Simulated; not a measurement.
SrGeO3:

```
CELL_PARAMETERS angstrom
3.85681 0.00000 0.00000
0.00000 3.85681 0.00000
0.00000 0.00000 3.85681
ATOMIC_POSITIONS crystal
Sr 0.00000 0.00000 0.00000
Ge 0.50000 0.50000 0.50000
O 0.00000 0.50000 0.50000
O 0.50000 0.00000 0.50000
O 0.50000 0.50000 0.00000
```

The cell comes from a database or a generator and needn't be the stable form of this composition.

```yaml
Program: an electronic-structure code
Task: relaxation of cell and atoms
Functional: LDA
Potentials_or_basis: built-in PAW
Cutoff: "420 eV (not typed: the program's choice for these potentials)"
k_mesh: 7 × 7 × 7
Occupations: fermi-dirac, width 0.05 eV
Spin: no spin polarisation
```

At the start: volume 11.47 Å³/atom.

Task: How do energy, volume and symmetry change on relaxing?

Result: It ends after 7 steps and the volume is 10.66 Å³/atom (-7.1 %); space group Pm-3m (No. 221, to 0.05 Å).

Step by step:
| step | energy change (eV) | largest force (eV/Å) | volume (Å³) |
| --- | --- | --- | --- |
| 1 | 0.0000 | 0.0000 | 57.37 |
| 2 | -0.1648 | 0.0000 | 54.37 |
| 3 | -0.1807 | 0.0000 | 53.29 |
| 4 | -0.1802 | 0.0000 | 53.43 |
| 5 | -0.1641 | 0.0000 | 53.43 |
| 6 | -0.1650 | 0.0000 | 53.31 |
| 7 | -0.1643 | 0.0000 | 53.31 |

Final structure:
```
Sr Ge O
1.0
     3.76348    0.00000    0.00000
     0.00000    3.76348    0.00000
     0.00000    0.00000    3.76348
Sr Ge O
1 1 3
Direct
  0.00000 0.00000 0.00000
  0.50000 0.50000 0.50000
  0.00000 0.50000 0.50000
  0.50000 0.00000 0.50000
  0.50000 0.50000 0.00000
```

Caveat: the plane-wave basis is chosen anew once the cell has moved, so the energies of steps on either side of that aren't comparable; the pressure holds a Pulay correction of +0.9 GPa for the finite cutoff; the PAW data sets come from PBE, with cores solved anew for the run's functional, which leaves a small shift of forces and pressure.

Cost: the LDA cell relaxation behind this (5 atoms in its input) needed 16 s of wall time on 2 threads of Intel Xeon at 2.5 GHz (Skylake/Cascade Lake), with a peak memory of 0.38 GiB. The command was `dft run input.yaml --threads 2 --pin off --max-ram 5632MiB --backend cpu --events-out ev --progress --plain --runs-dir out`. The host was shared with other jobs. The program was a development build.
